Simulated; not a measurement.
## CsEuCl3: levels along high-symmetry lines

```yaml
crystal:
  lattice:
    - [5.58800, 0.00000, 0.00000]
    - [0.00000, 5.58800, 0.00000]
    - [0.00000, 0.00000, 5.61900]
  atoms:
    - { symbol: Cs, position: [0.00000, 0.00000, 0.00000] }
    - { symbol: Eu, position: [0.50000, 0.50000, 0.51200] }
    - { symbol: Cl, position: [0.50000, 0.50000, 0.97400] }
    - { symbol: Cl, position: [0.00000, 0.50000, 0.50000] }
    - { symbol: Cl, position: [0.50000, 0.00000, 0.50000] }
```

Atoms are numbered in the order listed.

The cell comes from COD entry 2101581, which wasn't checked; take it as a given geometry.

Where the f shell is localised, expect the real compound to differ from this run without U.

Other magnetic orders may lie lower; this is the state that the run reached.

No spin–orbit coupling, which matters for the heavy atoms here.

All numbers below come from an electronic-structure code, DFT, PBE, all-electron LAPW, scalar-relativistic.

Numerical set-up: a Γ-centred 6×6×6 k mesh, Fermi–Dirac smearing of 0.08 eV, basis error target 0.5 meV/atom, spin-polarised from start moments Eu2 7 μB, ending with a cell moment of 7.00 μB.

Points in fractions of the reciprocal vectors of this cell: Γ (0, 0, 0), X (0, 0.5, 0), M (0.5, 0.5, 0), Z (0, 0, 0.5), R (0, 0.5, 0.5), A (0.5, 0.5, 0.5). The path joins them by straight lines in the order Γ–X–M–Γ–Z–R–A–Z–X; legs that retrace an earlier one aren't tabulated. Energies are in eV from the top of the valence band.

(1) Metal or insulator at this level of theory?

(2) Tabulate bands 53 to 60 of the spin-up channel, counted from the lowest band of the run, along the path.

Answers

(1) An insulator or semiconductor: gap 0.63 eV, direct at Γ.

(2) 
```
k (1/Å)  point  band 53  band 54  band 55  band 56  band 57  band 58  band 59  band 60
   0.00      Γ    -0.10    -0.10    -0.01     0.00     0.00     0.63     0.93     0.97
   0.14           -0.11    -0.10    -0.03    -0.02    -0.01     0.80     0.99     1.10
   0.28           -0.13    -0.10    -0.07    -0.03    -0.03     1.07     1.24     1.52
   0.42           -0.15    -0.11    -0.10    -0.03    -0.03     1.16     1.78     2.01
   0.56      X    -0.16    -0.12    -0.10    -0.03    -0.03     1.20     2.13     2.28
   0.70           -0.16    -0.12    -0.11    -0.06    -0.04     1.34     2.18     2.35
   0.84           -0.16    -0.15    -0.11    -0.09    -0.08     1.68     2.23     2.50
   0.98           -0.17    -0.16    -0.11    -0.11    -0.10     2.07     2.24     2.51
   1.12      M    -0.18    -0.16    -0.11    -0.11    -0.11     2.25     2.25     2.50
   1.32           -0.17    -0.16    -0.11    -0.10    -0.09     2.04     2.07     2.41
   1.52           -0.15    -0.12    -0.09    -0.08    -0.07     1.58     1.59     1.75
   1.72           -0.12    -0.10    -0.05    -0.03    -0.03     0.95     1.14     1.15
   1.92      Γ    -0.10    -0.10    -0.01     0.00     0.00     0.63     0.93     0.97
   2.06           -0.11    -0.10    -0.04    -0.01    -0.01     0.80     0.96     1.13
   2.20           -0.14    -0.10    -0.09    -0.02    -0.02     1.04     1.24     1.54
   2.34           -0.16    -0.11    -0.10    -0.02    -0.02     1.13     1.80     2.03
   2.48      Z    -0.16    -0.12    -0.10    -0.02    -0.02     1.17     2.21     2.29
   2.62           -0.16    -0.13    -0.10    -0.05    -0.04     1.31     2.28     2.28
   2.76           -0.16    -0.15    -0.11    -0.08    -0.08     1.68     2.27     2.55
   2.90           -0.18    -0.16    -0.11    -0.10    -0.10     2.07     2.26     2.58
   3.04      R    -0.18    -0.16    -0.11    -0.10    -0.10     2.24     2.26     2.58
   3.18           -0.18    -0.16    -0.13    -0.12    -0.12     2.30     2.30     2.62
   3.32           -0.19    -0.17    -0.17    -0.15    -0.15     2.38     2.39     2.56
   3.46           -0.19    -0.18    -0.18    -0.18    -0.17     2.39     2.41     2.45
   3.60      A    -0.20    -0.19    -0.19    -0.19    -0.18     2.36     2.40     2.40
   3.80           -0.18    -0.18    -0.17    -0.17    -0.17     2.31     2.39     2.60
   4.00           -0.16    -0.16    -0.15    -0.14    -0.11     1.96     2.34     2.76
   4.20           -0.16    -0.13    -0.11    -0.07    -0.06     1.44     2.25     2.40
   4.40      Z    -0.16    -0.12    -0.10    -0.02    -0.02     1.17     2.21     2.29
   4.60           -0.16    -0.12    -0.10    -0.05    -0.04     1.28     1.91     2.04
   4.79           -0.15    -0.13    -0.09    -0.08    -0.06     1.56     1.65     1.73
   4.99           -0.16    -0.12    -0.10    -0.05    -0.05     1.31     1.90     2.02
   5.19      X    -0.16    -0.12    -0.10    -0.03    -0.03     1.20     2.13     2.28
```

Time and hardware: the run behind this (5 atoms in its input) took 4 min (wall time) on 2 threads (processor not recorded). The program was a development build.
